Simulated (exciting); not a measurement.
ZnAg: equation of state with PBEsol

The system is ZnAg.

```xyz
2
Lattice="3.1560 0.0000 0.0000 0.0000 3.1560 0.0000 0.0000 0.0000 3.1560" Properties=species:S:1:pos:R:3 pbc="T T T"
Ag    0.0000    0.0000    0.0000
Zn    1.5780    1.5780    1.5780
```

```yaml
Program: exciting sodium
Task: equation of state
Functional: PBEsol
Potentials_or_basis: all-electron LAPW+lo, shipped species files, valence relativity iora*
rgkmax: 9
k_mesh: 8 × 8 × 8
Occupations: fermi-dirac, width 0.05 eV
Spin: no spin polarisation
```

| Quantity | Value |
| --- | --- |
| Equilibrium volume | 15.20 Å³/atom |
| Bulk modulus | 114 GPa |
| Pressure derivative of the bulk modulus | 5.3 (rough: it moves with the points fitted) |

Energy against volume, from the lowest point:
| volume (Å³/atom) | energy (meV/atom) |
| --- | --- |
| 14.774 | 4.31 |
| 15.089 | 0.00 |
| 15.403 | 0.85 |
| 15.717 | 5.82 |
| 16.032 | 14.50 |
| 16.346 | 26.34 |
| 16.660 | 41.36 |
